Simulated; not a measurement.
CaIn (Pm-3m): lattice vibrations

```xyz
2
Lattice="3.7970 0.0000 0.0000 0.0000 3.7970 0.0000 0.0000 0.0000 3.7970" Properties=species:S:1:pos:R:3 pbc="T T T"
Ca    0.0000    0.0000    0.0000
In    1.8985    1.8985    1.8985
```

The conventional cell has a = 3.797 Å, b = 3.797 Å, c = 3.797 Å, α = 90.00°, β = 90.00°, γ = 90.00°. Ca (atom 1) has 8 In at 3.29 Å as nearest neighbours. In (atom 2) has 8 Ca at 3.29 Å as nearest neighbours.

Unless marked otherwise, the numbers come from PBEsol, all-electron LAPW, scalar-relativistic. k mesh 10×10×10, Fermi-Dirac smearing of 0.050 eV, basis error target 1 meV/atom. The cell was relaxed by PAW under this functional. The structure is one entry of a database and needn't be the stable phase.

Atoms are displaced by 0.01 Å in the smallest supercells that hold the wave vectors of a 2×2×2 mesh. Negative values stand for unstable modes.

Task: What are the phonon energies at the solved wave vectors, in meV?

Result: 

```
                q  point                          modes (meV)
0.000 0.000 0.000  Gamma                           19.41 (×3)
0.500 0.000 0.000      X  8.83, 10.49 (×2), 17.54 (×2), 21.03
0.500 0.500 0.000      M  3.83 (×2), 11.07, 15.73, 23.98 (×2)
0.500 0.500 0.500      R                8.85 (×3), 21.52 (×3)
```

Task: Is the structure dynamically stable at these wave vectors?

Result: Yes, no mode is unstable there; wave vectors off this mesh aren't tested.

Task: How do the optical zone-centre modes decompose, and which are active?

Result: Point group m-3m: Γ_opt = T1u.

```csv
label,meV,activity,mostly
T1u,19.41,IR,Ca (74 %)
```

In a metal the activity is that of symmetry alone; free carriers screen the infrared modes.

Task: How well do frozen-core PAW files reproduce these all-electron values?

Result: With a cutoff of 420 eV and displacements of 0.0025 Å, the r.m.s. difference over the modes is 0.0 cm⁻¹; the largest difference is 193.5 (PAW) against 193.4 cm⁻¹ (LAPW).

Task: The cell is scaled evenly to 53.100 and 56.385 Å³ (from 54.742), with free atoms relaxed and the shape held. What are the mode Grüneisen parameters γ = −d ln ω/d ln V?

Result: For the highest mode, 203.0 cm⁻¹ in the small cell and 184.3 in the large one give γ ≈ 1.61. From the change of the dynamical matrix on each mode:

```json
{"point": "Gamma", "cm⁻¹": "156.6", "γ": "1.68"}
{"point": "X", "cm⁻¹": "71.2", "γ": "1.70"}
{"point": "X", "cm⁻¹": "84.6", "γ": "1.54"}
{"point": "X", "cm⁻¹": "141.5", "γ": "1.70"}
{"point": "X", "cm⁻¹": "169.6", "γ": "1.35"}
{"point": "M", "cm⁻¹": "30.9", "γ": "-0.80"}
{"point": "M", "cm⁻¹": "89.3", "γ": "1.40"}
{"point": "M", "cm⁻¹": "126.9", "γ": "1.50"}
{"point": "M", "cm⁻¹": "193.4", "γ": "1.61"}
{"point": "R", "cm⁻¹": "71.4", "γ": "2.19"}
{"point": "R", "cm⁻¹": "173.6", "γ": "1.69"}
```

Weighted by the modes' heat capacities at 300 K, the mean on this mesh is 1.30; it moves with the q mesh, and a coarse one overweights the zone boundary. Rows under −0.05 (1 here) are modes that soften under compression and pull towards negative thermal expansion.

Known limits: responses of metals move with mesh and smearing; the frozen-core PAW files of the compared runs were fitted under PBE, their cores solved anew for this functional.

Of two of the runs behind this (PBEsol phonon), the shorter took 3.1 min of wall time and the longer 10 min, on one thread of Arm Neoverse V2. Launch command: `dft run input.yaml --threads 1 --pin off --max-ram 3072MiB --backend cpu --events-out ev --progress --plain --runs-dir out`. The hosts were shared, so the times are rough. The program was a development build.
